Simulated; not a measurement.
## AgPd: strain energy, fitted

AgPd, R-3m, a = 2.850 Å, c = 14.007 Å. The structure is a Materials Project entry; whether it is the stable form wasn't checked. The program: PBE, PAW, 420 eV, Γ-centred 15×15×4 mesh on 6 atoms, Gaussian smearing 0.10 eV; no spin polarisation. Series: biaxial strain in the a-b plane, c and atoms relaxed; x is the strain in per cent. y is the free energy over the unstrained cell, V0 = 16.419 Å³/atom.

| x (%) | y (meV/atom) |
| --- | --- |
| -3.0 | ? |
| -2.0 | 9.99 |
| -1.0 | 2.38 |
| 0.0 | 0.00 |
| 1.0 | 2.32 |
| 2.0 | 8.77 |
| 3.0 | 18.72 |

Problem. Fit y = c2 x² + c3 x³ to the other rows, turn c2 into a modulus, and predict the missing energy.

Solution. Least squares on the rows shown. y = 2.3350 x² − 0.083581 x³. In eV per unit strain² c2 is 23.35; M is the biaxial modulus (E = M V0 ε²): 23.35 × 160.2 / (16.419) = 228 GPa. The unstrained cell keeps some stress along the strain, worth a slope of 0.08 meV/atom per %, which the form leaves out. At x = -3.0 the fit asked for gives 23.27 meV/atom. The run gave 23.61 meV/atom, so the fit is 0.34 meV/atom too low, 1.4 % of the span of the series, against an rms of 0.06 meV/atom on the fitted rows. The row lies outside the fitted range. With a term in x⁴ added, a fit to the same known rows predicts 22.82 meV/atom, further off still.

Wall-clock times with 6 atoms in the input, where recorded: PBE single point, 31 s; PBE cell relaxation (6 runs), 54 to 68 s each. They ran on one thread (processor not recorded). This isn't a like-for-like benchmark. The program was a development build.
